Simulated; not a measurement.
In2Pt: checking dH/dP = V

These are results of an electronic-structure code, DFT r2SCAN, scalar-relativistic, plane waves, PAW, not measurements. Settings: 500 eV cutoff, 12×12×12 k-mesh, Gaussian smearing of 0.10 eV, no spin polarisation.

Reference structure (relaxed):

```
CELL_PARAMETERS angstrom
0.00000 3.20216 3.20216
3.20216 0.00000 3.20216
3.20216 3.20216 0.00000
ATOMIC_POSITIONS crystal
In 0.25000 0.25000 0.25000
In 0.75000 0.75000 0.75000
Pt 0.00000 0.00000 0.00000
```

Cell and atoms were relaxed at each target pressure within the start's symmetry (Fm-3m), at zero temperature; other phases can be more stable under pressure. H = E + PV with P the target; E is the free energy at the smearing used, whose derivative the pressure is, per atom and counted from zero pressure.

Spin–orbit coupling is left out, which can shift energies with elements as heavy as these.

| P (GPa) | V (Å³/atom) | E − E0 (meV) | H − H0 (meV) |
| --- | --- | --- | --- |
| 0 | 21.890 | 0.0 | 0.0 |
| 3 | 21.327 | 5.1 | 404.5 |
| 8 | 20.551 | 31.3 | 1057.5 |
| 15 | 19.688 | 92.5 | 1935.7 |
| 30 | 18.340 | 277.7 | 3711.7 |
| 60 | 16.603 | 751.7 | 6969.4 |

Task: Thermodynamics gives dH/dP = V along a relaxed path. Integrate V over P by the trapezoid rule and compare with the computed enthalpies.

Result: With 1 eV/Å³ = 160.22 GPa, each step adds the mean volume times ΔP / 160.22:
```
P (GPa)  ∫V dP (meV) H − H0 (meV) difference (meV)
      3        404.6         404.5               0.1
      8       1058.1        1057.5               0.6
     15       1937.1        1935.7               1.4
     30       3717.2        3711.7               5.6
     60       6988.6        6969.4              19.2
```

V(P) curves upward, so the trapezoid rule runs high; integrating a smooth curve through the same points puts that excess at about 18.6 meV at 60 GPa, against the 19.2 meV found.

Task: At 60 GPa, how much of the enthalpy change is stored energy and how much is the PV term?

Result: E rises by 752 meV/atom and PV is 60 × 16.603 / 160.22 = 6218 meV/atom, so PV makes 89 % of ΔH. So between rival structures at high pressure a small difference in volume can outweigh the difference in energy: 1 % of this volume is worth 62.2 meV/atom at this pressure.

Task: What bulk modulus do the lowest pressures give?

Result: From the pressures that the runs reached, -3.00 GPa (22.561 Å³) and 3.00 GPa (21.327 Å³), B = −ΔP/Δln V = 6.00 / 0.0562 = 107 GPa, a mean over that range.

Cost: 7 of the runs behind this (inputs of 3 atoms) took 69 to 90 s of wall time each (median 76 s), on one thread of Arm Neoverse V1 (where recorded). Of these: r2SCAN cell relaxation, 90 s. Launch command of the longest: `dft run input.yaml --threads 1 --pin off --max-ram 2560MiB --backend cpu --events-out ev --progress --plain --runs-dir out`. Some hosts were shared, so the times are rough. The program was a development build.
